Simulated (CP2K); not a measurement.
# ZrSe2 in CP2K: a series of runs

Aim: see how the results for ZrSe2 move with the level of theory and the settings. Levels: AM05, WC, M06-L. Tasks: work function.

Program: CP2K 2026.2. These are calculated values, not measurements. Logs are shortened: lines on timing, memory, paths and dates and some standing lists are left out, and cuts for length are marked.

### 1 The slab as given

The cell holds a slab with vacuum, 6 atoms: a = 3.798 Å, b = 3.798 Å, c = 24.288 Å, α = 90.00°, β = 90.00°, γ = 120.00°.

### 2 Work function, AM05

The input, zrse2_workfunction.inp:

```
&GLOBAL
  PROJECT zrse2_workfunction
  RUN_TYPE ENERGY_FORCE
  PRINT_LEVEL LOW
&END GLOBAL
&FORCE_EVAL
  METHOD QS
  &DFT
    BASIS_SET_FILE_NAME BASIS_MOLOPT_UZH
    POTENTIAL_FILE_NAME POTENTIAL_UZH
    &MGRID
      CUTOFF 700
      REL_CUTOFF 60
      NGRIDS 5
    &END MGRID
    &QS
      METHOD GPW
      EPS_DEFAULT 1.0E-9
    &END QS
    &KPOINTS
      SCHEME MONKHORST-PACK 6 6 1
      GAMMA_CENTERED T
      SYMMETRY T
      SYMMETRY_BACKEND SPGLIB
    &END KPOINTS
    &SCF
      SCF_GUESS ATOMIC
      EPS_SCF 1.0E-6
      MAX_SCF 100
      ADDED_MOS 24
      CHOLESKY OFF
      EPS_EIGVAL 1.0E-7
      &DIAGONALIZATION ON
        ALGORITHM STANDARD
      &END DIAGONALIZATION
      &MIXING ON
        METHOD BROYDEN_MIXING
        ALPHA 0.2
        BETA 1.5
        NBUFFER 8
      &END MIXING
      &SMEAR ON
        METHOD FERMI_DIRAC
        ELECTRONIC_TEMPERATURE 580.23
      &END SMEAR
    &END SCF
    &XC
      &XC_FUNCTIONAL
        &GGA_X_AM05
        &END GGA_X_AM05
        &GGA_C_AM05
        &END GGA_C_AM05
      &END XC_FUNCTIONAL
    &END XC
    &PRINT
      &KPOINTS ON
      &END KPOINTS
      &MULLIKEN ON
      &END MULLIKEN
      &MO ON
        ENERGIES T
        OCCUPATION_NUMBERS T
        &EACH
          QS_SCF 0
        &END EACH
        ADD_LAST NUMERIC
      &END MO
      &E_DENSITY_CUBE ON
        STRIDE 1
      &END E_DENSITY_CUBE
      &V_HARTREE_CUBE ON
        STRIDE 1
      &END V_HARTREE_CUBE
      &ELF_CUBE ON
        STRIDE 1
      &END ELF_CUBE
    &END PRINT
  &END DFT
  &SUBSYS
    &CELL
      A 3.7979980585 0.0000000000 0.0000000000
      B -1.8989990293 3.2891628023 0.0000000000
      C 0.0000000000 0.0000000000 24.2880000000
      PERIODIC XYZ
    &END CELL
    &COORD
      SCALED
      Se  0.6666666667 0.3333333334 0.3087944664
      Zr  0.0000000000 0.0000000000 0.3725296443
      Se  0.3333333333 0.6666666666 0.4362648221
      Se  0.6666666667 0.3333333334 0.5637351779
      Zr  0.0000000000 0.0000000000 0.6274703557
      Se  0.3333333333 0.6666666666 0.6912055336
    &END COORD
    &KIND Se
      BASIS_SET DZVP-MOLOPT-PBE-GTH-q6
      POTENTIAL GTH-PBE-q6
    &END KIND
    &KIND Zr
      BASIS_SET DZVP-MOLOPT-PBE-GTH-q12
      POTENTIAL GTH-PBE-q12
    &END KIND
    &PRINT
      &ATOMIC_COORDINATES ON
      &END ATOMIC_COORDINATES
      &CELL ON
      &END CELL
    &END PRINT
  &END SUBSYS
  &PRINT
    &FORCES ON
    &END FORCES
  &END PRINT
&END FORCE_EVAL
```

Potentials or basis: POTENTIAL_UZH Se GTH-PBE-q6, Zr GTH-PBE-q12; DZVP-MOLOPT-PBE-GTH basis.

Launch:

```bash
$ OMP_NUM_THREADS=1 mpirun -n 4 cp2k.psmp -i zrse2_workfunction.inp -o zrse2_workfunction.out
```

zrse2_workfunction.out:

```text

 CP2K| version string:                                       CP2K version 2026.2
 CP2K| Input file name                                    zrse2_workfunction.inp

 GLOBAL| Force Environment number                                              1
 GLOBAL| Basis set file name                                    BASIS_MOLOPT_UZH
 GLOBAL| Potential file name                                       POTENTIAL_UZH
 GLOBAL| MM Potential file name                                     MM_POTENTIAL
 GLOBAL| Coordinate file name                                      __STD_INPUT__
 GLOBAL| Method name                                                        CP2K
 GLOBAL| Project name                                         zrse2_workfunction
 GLOBAL| Run type                                                   ENERGY_FORCE
 GLOBAL| FFT library                                                       FFTW3
 GLOBAL| Diagonalization library                                       ScaLAPACK
 GLOBAL| Cholesky decomposition library                                ScaLAPACK
 GLOBAL| DGEMM library                                                      BLAS
 GLOBAL| Direct generalized diagonalization requested                          F
 GLOBAL| Matrix multiplication library                                 ScaLAPACK
 GLOBAL| Global print level                                                  LOW
 GLOBAL| Total number of message passing processes                             4
 GLOBAL| Number of threads for this process                                    1
 GLOBAL| CPU model name                          Intel(R) Xeon(R) Platinum 8488C

 CELL| Volume [angstrom^3]:                                           303.411378
 CELL| Vector a [angstrom]:       3.798     0.000     0.000   |a| =     3.797998
 CELL| Vector b [angstrom]:      -1.899     3.289     0.000   |b| =     3.797998
 CELL| Vector c [angstrom]:       0.000     0.000    24.288   |c| =    24.288000
 CELL| Angle (b,c), alpha [degree]:                                    90.000000
 CELL| Angle (a,c), beta  [degree]:                                    90.000000
 CELL| Angle (a,b), gamma [degree]:                                   120.000000
 CELL| Numerically orthorhombic:                                              NO
 CELL| Periodicity                                                           XYZ

 CELL_REF| Volume [angstrom^3]:                                       303.411378
 CELL_REF| Vector a [angstrom     3.798     0.000     0.000   |a| =     3.797998
 CELL_REF| Vector b [angstrom    -1.899     3.289     0.000   |b| =     3.797998
 CELL_REF| Vector c [angstrom     0.000     0.000    24.288   |c| =    24.288000
 CELL_REF| Angle (b,c), alpha [degree]:                                90.000000
 CELL_REF| Angle (a,c), beta  [degree]:                                90.000000
 CELL_REF| Angle (a,b), gamma [degree]:                               120.000000
 CELL_REF| Numerically orthorhombic:                                          NO
 CELL_REF| Periodicity                                                       XYZ
[... 10 lines left out ...]

  Total number of            - Atomic kinds:                                   2
                             - Atoms:                                          6
                             - Shell sets:                                     6
                             - Shells:                                        36
                             - Primitive Cartesian functions:                 30
                             - Cartesian basis functions:                    118
                             - Spherical basis functions:                    104

  Maximum angular momentum of- Orbital basis functions:                        3
                             - Local part of the GTH pseudopotential:          2
                             - Non-local part of the GTH pseudopotential:      4

 MODULE QUICKSTEP: ATOMIC COORDINATES IN ANGSTROM

   Atom Kind Element         X             Y             Z       Z(eff)     Mass
      1    1 Se   34      1.898999      1.096388      7.500000   6.0000  78.9600
      2    2 Zr   40      0.000000      0.000000      9.048000  12.0000  91.2240
      3    1 Se   34     -0.000000      2.192775     10.596000   6.0000  78.9600
      4    1 Se   34      1.898999      1.096388     13.692000   6.0000  78.9600
      5    2 Zr   40      0.000000      0.000000     15.240000  12.0000  91.2240
      6    1 Se   34     -0.000000      2.192775     16.788000   6.0000  78.9600

 SCF PARAMETERS         Density guess:                                    ATOMIC
                        --------------------------------------------------------
                        max_scf:                                             100
[... 7 lines left out ...]
                        --------------------------------------------------------
                        level_shift [a.u.]:                             0.000000
                        added MOs                                        24    0
                        --------------------------------------------------------
[... 20 lines left out ...]
 BRILLOUIN| Wavefunction type                                            COMPLEX
 BRILLOUIN| List of Kpoints [2 Pi/Bohr]                                        7
 BRILLOUIN| Number           Weight            X              Y              Z
 BRILLOUIN|     1           0.05556       -0.33333       -0.33333        0.00000
 BRILLOUIN|     2           0.33333       -0.33333       -0.16667        0.00000
 BRILLOUIN|     3           0.16667       -0.33333        0.00000        0.00000
 BRILLOUIN|     4           0.16667       -0.33333        0.16667        0.00000
 BRILLOUIN|     5           0.16667       -0.16667        0.00000        0.00000
 BRILLOUIN|     6           0.02778        0.00000        0.00000        0.00000
 BRILLOUIN|     7           0.08333        0.00000        0.50000        0.00000
 *******************************************************************************

 Extrapolation method: initial_guess

 Number of electrons:                                                         48
 Number of occupied orbitals:                                                 24
 Number of molecular orbitals:                                                48

 Number of orbital functions:                                                104
 Number of independent orbital functions:                                    104

 SCF WAVEFUNCTION OPTIMIZATION

  Step     Update method      Time    Convergence         Total energy    Change
  ------------------------------------------------------------------------------
     1 NoMix/Diag. 0.20E+00    0.9     1.12299690      -131.5127380553 -1.32E+02
     2 Broy./Diag. 0.20E+00    1.2     0.02146628      -131.6868547122 -1.74E-01
     3 Broy./Diag. 0.20E+00    1.1     0.10343599      -131.2218825682  4.65E-01
     4 Broy./Diag. 0.20E+00    1.1     0.01195943      -130.8412910537  3.81E-01
     5 Broy./Diag. 0.20E+00    1.1     0.01862192      -130.8214783483  1.98E-02
     6 Broy./Diag. 0.20E+00    1.1     0.00450789      -130.8526269401 -3.11E-02
     7 Broy./Diag. 0.20E+00    1.1     0.01384106      -130.9016688896 -4.90E-02
     8 Broy./Diag. 0.20E+00    1.2     0.00264208      -130.9326002694 -3.09E-02
     9 Broy./Diag. 0.20E+00    1.2     0.00428092      -130.9557802874 -2.32E-02
    10 Broy./Diag. 0.20E+00    1.2     0.00059055      -130.9675005879 -1.17E-02
    11 Broy./Diag. 0.20E+00    1.4     0.00124604      -130.9697283285 -2.23E-03
[... 8 lines left out ...]
    20 Broy./Diag. 0.20E+00    1.2     0.00005013      -130.9696249728  1.04E-04
    21 Broy./Diag. 0.20E+00    1.2     0.00005020      -130.9695909473  3.40E-05
    22 Broy./Diag. 0.20E+00    1.2     0.00005322      -130.9696344512 -4.35E-05
    23 Broy./Diag. 0.20E+00    1.1     0.00001601      -130.9697865086 -1.52E-04
    24 Broy./Diag. 0.20E+00    1.3     0.00000919      -130.9698724503 -8.59E-05
    25 Broy./Diag. 0.20E+00    1.2     0.00000302      -130.9698866124 -1.42E-05
    26 Broy./Diag. 0.20E+00    1.2     0.00000547      -130.9698733454  1.33E-05
    27 Broy./Diag. 0.20E+00    1.2     0.00000204      -130.9698608211  1.25E-05
    28 Broy./Diag. 0.20E+00    1.2     0.00000182      -130.9698480608  1.28E-05
    29 Broy./Diag. 0.20E+00    1.1     0.00000056      -130.9698421734  5.89E-06

  *** SCF run converged in    29 steps ***

  Electronic density on regular grids:        -47.9999999990        0.0000000010
  Core density on regular grids:               47.9999999370       -0.0000000630
  Total charge density on r-space grids:       -0.0000000619
  Total charge density g-space grids:          -0.0000000619

  Overlap energy of the core charge distribution:               0.00000000006558
  Self energy of the core charge distribution:               -249.92216670782116
  Core Hamiltonian energy:                                     55.48847717342898
  Hartree energy:                                              83.20896645825829
  Exchange-correlation energy:                                -19.74507526167703
  Electronic entropic energy:                                  -0.00004383563690
  Fermi energy:                                                 0.00775067136617

  Total energy:                                              -130.96984217341466
  Total energy (extrapolated to T->0):                       -130.96982025559620

 MO| EIGENVALUES AND OCCUPATION NUMBERS FOR K POINT 1
 MO|
 MO|  Index      Eigenvalue [a.u.]        Eigenvalue [eV]             Occupation
 MO|      1              -1.803695             -49.081049               2.000000
 MO|      2              -1.803695             -49.081025               2.000000
 MO|      3              -1.001830             -27.261173               2.000000
 MO|      4              -1.001830             -27.261172               2.000000
 MO|      5              -1.001826             -27.261066               2.000000
 MO|      6              -1.001826             -27.261066               2.000000
[... 40 lines left out ...]
 MO|     47               0.429206              11.679287               0.000000
 MO|     48               0.436393              11.874866               0.000000
 MO| Sum:                                                              48.000000
 MO| E(Fermi):            0.007751 a.u.          0.210906 eV
 MO| Band gap:            0.131706 a.u.          3.583902 eV

 MO| EIGENVALUES AND OCCUPATION NUMBERS FOR K POINT 2
 MO|
 MO|  Index      Eigenvalue [a.u.]        Eigenvalue [eV]             Occupation
 MO|      1              -1.803756             -49.082698               2.000000
 MO|      2              -1.803756             -49.082689               2.000000
 MO|      3              -1.003188             -27.298123               2.000000
 MO|      4              -1.003185             -27.298053               2.000000
 MO|      5              -0.999726             -27.203937               2.000000
 MO|      6              -0.999725             -27.203895               2.000000
[... 310 lines left out ...]
 MO|     47               0.469683              12.780723               0.000000
 MO|     48               0.487350              13.261474               0.000000
 MO| Sum:                                                              48.023755
 MO| E(Fermi):            0.007751 a.u.          0.210906 eV

 The electron density is written in Cube    file format to the file:

 zrse2_workfunction-ELECTRON_DENSITY-1_0.cube

 !-----------------------------------------------------------------------------!
                     Mulliken Population Analysis

 #  Atom  Element  Kind  Atomic population                           Net charge
       1     Se       1          5.856699                              0.143301
       2     Zr       2         12.250757                             -0.250757
       3     Se       1          5.892544                              0.107456
       4     Se       1          5.892545                              0.107455
       5     Zr       2         12.250757                             -0.250757
       6     Se       1          5.856698                              0.143302
 # Total charge                             48.000000                 -0.000000

 !-----------------------------------------------------------------------------!

               ----- ELF is computed on the real space grid -----

 ELF is written in Cube    file format to the file:

 zrse2_workfunction-ELF_S1-1_0.cube

 ENERGY| Total FORCE_EVAL ( QS ) energy [hartree]           -130.969842779216663

 FORCES| Atomic forces [hartree/bohr]
 FORCES|   Atom     x               y               z               |f|
 FORCES|      1 -4.58637872E-09 -3.37854570E-08 -6.16356232E-03   6.16356232E-03
 FORCES|      2  7.81303885E-09  9.41339823E-09 -1.47821397E-04   1.47821398E-04
 FORCES|      3 -2.59601288E-09  8.50633379E-08  5.27403574E-03   5.27403574E-03
 FORCES|      4 -3.47186346E-09 -7.27452129E-08 -5.27404410E-03   5.27404410E-03
 FORCES|      5  4.45518843E-09 -4.94809596E-08  1.47839347E-04   1.47839355E-04
 FORCES|      6 -1.57898582E-09  6.14661456E-08  6.16355272E-03   6.16355272E-03
 FORCES| Sum     3.49864066E-11 -6.87477212E-11 -4.72035779E-12
 FORCES| Total atomic force                                       7.72824663E-11
```

Wall time 42 s (4 MPI ranks of Intel Xeon Platinum 8488C (Sapphire Rapids), shared host).

Results:

- Free energy: -3563.8707 eV
- Largest force: 0.317 eV/Å
- Band gap on the k mesh: 0.43 eV, indirect (least direct gap 1.06 eV)
- Mulliken charges: Se +0.14, +0.11; Zr -0.25 e
- Work function: 5.46 eV
- Work function of the upper face: 5.46 eV
- Work function of the lower face: 5.46 eV

Forces on the atoms (eV/Å):
```
Se   0.000  0.000 -0.317
Zr   0.000  0.000 -0.008
Se   0.000  0.000  0.271
Se   0.000  0.000 -0.271
Zr   0.000  0.000  0.008
Se   0.000  0.000  0.317
```

Caveat: Mulliken charges move with the basis; with a gap the Fermi level, and so the work function, lies anywhere in the gap; the potentials were made for another functional, which shifts forces and pressure; the basis of atomic orbitals isn't converged, which shifts pressures, moduli and gaps. A hybrid or GW would open this gap; AM05 tends to underestimate it.

[end of part 1 of 2]
